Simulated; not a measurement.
**Levels of theory for Na3OBr (Pm-3m)**

All numbers come from an electronic-structure code. No magnetic order and no zero-point or thermal motion.

Na3OBr (Pm-3m) from a database of computed structures, relaxed with r2SCAN. The symmetry is Pm-3m (No. 221, cubic); a = 4.536 Å in the conventional setting, 18.66 Å³ an atom. Around Na lie 2 O at 2.27 Å and 4 Br at 3.21 Å; around Br lie 12 Na at 3.21 Å; around O lie 6 Na at 2.27 Å.

Relaxed lattice by functional, symmetry kept:

| functional | k mesh | a (Å) | volume (Å³/atom) |
| --- | --- | --- | --- |
| PBE | 6×6×6 | 4.606 | 19.55 |
| r2SCAN | 6×6×6 | 4.536 | 18.66 |
| PBEsol | 6×6×6 | 4.543 | 18.75 |
| LDA | 6×6×6 | 4.445 | 17.56 |

Gaps on the r2SCAN cell, each the least over its mesh and the special points:
```
   level  k mesh  gap (eV)    kind  edges  least direct gap (eV)        rough cost
     LDA   6×6×6      1.87  direct      Γ                   1.87    5 core-seconds
     PBE   6×6×6      2.02  direct      Γ                   2.02    6 core-seconds
 PBE+SOC   6×6×6      2.00  direct      Γ                   2.00   28 core-seconds
  r2SCAN   6×6×6      2.61  direct      Γ                   2.61   12 core-seconds
   HSE06   4×4×4      3.38  direct      Γ                   3.38   80 core-seconds
DDH-PBE0   4×4×4      4.62  direct      Γ                   4.62  110 core-seconds
    PBE0   4×4×4      4.09  direct      Γ                   4.09   80 core-seconds
 r2SCAN0   4×4×4      4.47  direct      Γ                   4.47  110 core-seconds
```
PBE: smearing of 0.02 eV; the others have fixed occupations.
Wave cutoffs: 420 eV, 500 eV (r2SCAN, r2SCAN0).
Costs come from shared machines and give only the order; PBE's includes the band path. The runs had 4 threads of Arm Neoverse V1 (shared host).

HSE06 gives a direct gap of 3.38 eV at Γ. Spin-orbit coupling changes the PBE gap by -0.019 eV, to 2.00 eV; at Γ the threefold valence level splits into a fourfold and a twofold level 0.055 eV apart, the fourfold one on top.

r2SCAN covers 43 % of the step from PBE to HSE06, while HSE06 needs about 6 times r2SCAN's rough cost (on a coarser mesh). For gaps to 0.1 eV, spin-orbit coupling (up to 0.02 eV here) can be left out. All these functionals give a gap of the same kind, direct.

Only the levels marked +SOC include spin-orbit coupling.
